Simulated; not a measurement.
# Atomic volumes across the Ta–Be system

Level of theory: DFT PBE, scalar-relativistic, plane waves, PAW. Settings: cutoff 420 eV, Γ-centred meshes spaced at most about 0.3 Å⁻¹, and about 0.25 Å⁻¹ or finer for metals (2π included), Gaussian smearing. No spin polarisation.

These are the lowest structures computed at each composition that lie within 60 meV/atom of the hull of the phases computed. Energies over the elements count from the elements' standard structures at the same level, with no fitted energy shifts.

```tsv
phase	form	source	x(Be)	ΔE_f (eV/atom)	V (Å³/atom)
Ta2Be	I4/mcm	Materials Project	0.333	-0.17	14.89
Ta3Be2	P4/mbm	Materials Project	0.400	-0.18	14.20
TaBe2	cubic Laves (C15) type, Fd-3m	Materials Project	0.667	-0.19	?
TaBe3	R-3m	Materials Project	0.750	-0.23	10.45
Ta2Be17	R-3m	Materials Project	0.895	-0.18	8.80
TaBe12	I4/mmm	Materials Project	0.923	-0.14	8.63
```

Problem. Fit volume against composition (a straight line in the spirit of Zen's rule, through the compounds alone) and estimate the volume per atom of TaBe2.

Solution. Over the 5 rows the mean fraction of Be is 0.66020 and the mean volume is 11.394 Å³/atom. The sums of products of deviations are S_xx = 0.307 and S_xy = -3.294, so the slope is -3.294/0.307 = -10.73 (r = -1.00, rms misfit 0.04 Å³/atom). At 0.667 the line gives 11.394 + (-10.73) × (0.667 − 0.66020) = 11.32 Å³/atom. The computed value is 11.55 Å³/atom, so the line is off by -0.23 Å³/atom, more than the largest miss among the fitted rows (0.07 Å³/atom). Series like this were kept mostly where the rows, the open one included, follow a line; many others don't. Its cell: Fd-3m (No. 227), a = 6.521 Å.

Spin–orbit coupling, which can matter for Ta, is left out. Some types were kept out of the candidates beforehand, so the set may lack a known form.
